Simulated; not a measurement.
**AlGaN$_{2}$ (P3m1), random displacements**

Method: DFT r2SCAN, scalar-relativistic, plane waves, PAW. The runs took a 500 eV cutoff, a Γ-centred 12×12×6 mesh and Gaussian smearing (0.05 eV). No spin polarisation. Energies are free energies at this smearing, counted from the undisturbed cell; pressure is positive in compression.

The starting cell (as given, not relaxed at this level, and it needn't be the usual structure):

```yaml
crystal:
  lattice:
    - [3.14528, 0.00000, 0.00000]
    - [-1.57264, 2.72389, 0.00000]
    - [0.00000, 0.00000, 5.09689]
  atoms:
    - { symbol: Al, position: [0.00000, 0.00000, 0.99926] }
    - { symbol: Ga, position: [0.66667, 0.33333, 0.49717] }
    - { symbol: N, position: [0.66667, 0.33333, 0.11180] }
    - { symbol: N, position: [0.00000, 0.00000, 0.62816] }
```

The atoms are displaced (Å, in the unstrained cell):

| atom | ux | uy | uz |
| --- | --- | --- | --- |
| Al1 | -0.154 | 0.129 | -0.260 |
| Ga2 | -0.010 | 0.115 | -0.052 |
| N3 | 0.007 | -0.179 | 0.062 |
| N4 | 0.157 | -0.065 | 0.250 |

The cell is not strained.

**Question.** What are the energy change, the stress and the forces?

**Answer.** ΔE = 1089.5 meV/atom; stress (xx, yy, zz, yz, xz, xy; compression positive) (3.55, -0.99, 89.34, 17.32, -26.04, -4.69) GPa; gap on the mesh 1.97 eV.
```tsv
atom	Fx (eV/Å)	Fy	Fz
Al1	-1.50	1.15	21.40
Ga2	0.13	-0.99	-0.16
N3	-2.01	1.52	-0.21
N4	3.39	-1.69	-21.04
```

Cost: 1 run of about 1.1 core-minutes, on Arm Neoverse V2 (shared hosts).